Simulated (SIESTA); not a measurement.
# CuF2 under changes of volume

One of the cells (28.268 Å³/atom); the others are scaled copies at fixed shape and fractional positions:

```xyz
3
Lattice="-1.8788 1.8788 6.0064 1.8788 -1.8788 6.0064 1.8788 1.8788 -6.0064" Properties=species:S:1:pos:R:3 pbc="T T T"
Cu    0.0000    0.0000    0.0000
F     1.8788    0.0000    0.0000
F     0.0000    1.8788    0.0000
```

The cell comes from a database or a generator and needn't be the stable form of this composition.

```yaml
Program: SIESTA 5.4.2
Functional: PBEsol
Potentials_or_basis: PseudoDojo 0.4 standard (PBEsol files)
Basis: DZP (energy shift 0.003 Ry; two zetas on semicore shells)
Grid_cutoff: 800 Ry
Energy_shift: 0.003 Ry
k_mesh: 10 × 10 × 10
Occupations: fermi-dirac, width 0.05 eV
Spin: no spin polarisation
```

```csv
volume (Å³/atom),energy over the lowest point (meV/atom),pressure (GPa)
26.051,10.95,2.7
26.605,3.85,1.5
27.160,0.00,0.5
28.268,?,?
28.823,8.99,-2.0
29.377,17.06,-2.6
```

Problem. What does the run at 28.268 Å³/atom give?

Solution. Energy over the lowest point 3.26 meV/atom; pressure -1.3 GPa.

Worked out: A Birch-Murnaghan fit of order 3 (a polynomial in V^(-2/3)) to the other rows has its minimum at 27.44 Å³/atom with B0 = V·E''(V) = 46 GPa and B' = 4.7 at fixed shape and positions, which overstates the stiffness. It gives 3.15 meV/atom at 28.268 Å³/atom, against the run's 3.26, and -dE/dV = -1.3 GPa, against -1.3.

Energies are extrapolated to zero smearing.

Caveats: short orbitals over semicore shells can move pressures by several GPa; the basis of atomic orbitals isn't converged, which shifts pressures, moduli and gaps; an odd number of electrons without spin polarisation forces a metal; a magnetic or distorted state may lie lower; the run has no spin polarisation.

Time and hardware: 6 timed runs behind this (PBEsol single point; inputs of 3 atoms) took 30 to 36 s of wall time each (median 33 s), on one thread of Arm Neoverse V1. Launch command of the longest: `siesta CuF2.fdf > CuF2.out 2>&1`. The hosts were shared, so the times are rough.
